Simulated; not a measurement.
The system is TiPd2.

```
Pd Ti
1.0
    -1.54623    1.70746    4.32556
     1.54623   -1.70746    4.32556
     1.54623    1.70746   -4.32556
Pd Ti
2 1
Direct
  0.34234 0.34234 0.00000
  0.65766 0.65766 0.00000
  0.00000 0.00000 0.00000
```

The cell comes from a database or a generator and needn't be the stable form of this composition.

Base run:

| Quantity | Value |
| --- | --- |
| Program | unnamed code |
| Functional | LDA |
| Potentials or basis | all-electron LAPW, scalar-relativistic |
| Cutoff | 252 eV |
| Density cutoff | 1009 eV |
| Basis error allowed | 0.002 eV/atom |
| k mesh | 11 × 11 × 11 |
| Occupations | fermi-dirac, width 0.05 eV |
| Spin | no spin polarisation |

Its results: pressure -9.4 GPa; largest force 0.062 eV/Å.

The run is repeated on the same cell with these changes: functional from LDA to r2SCAN. What comes out?

Pressure -0.5 GPa; largest force 0.013 eV/Å.

Not every run made on this cell is shown here.

Time and hardware: of two timed runs behind this (inputs of 3 atoms), the shorter needed 70 s of wall time and the longer 82 s, on 2 threads of Intel Xeon Platinum 8259CL (Skylake/Cascade Lake). The hosts were shared with other jobs. The program was a development build.
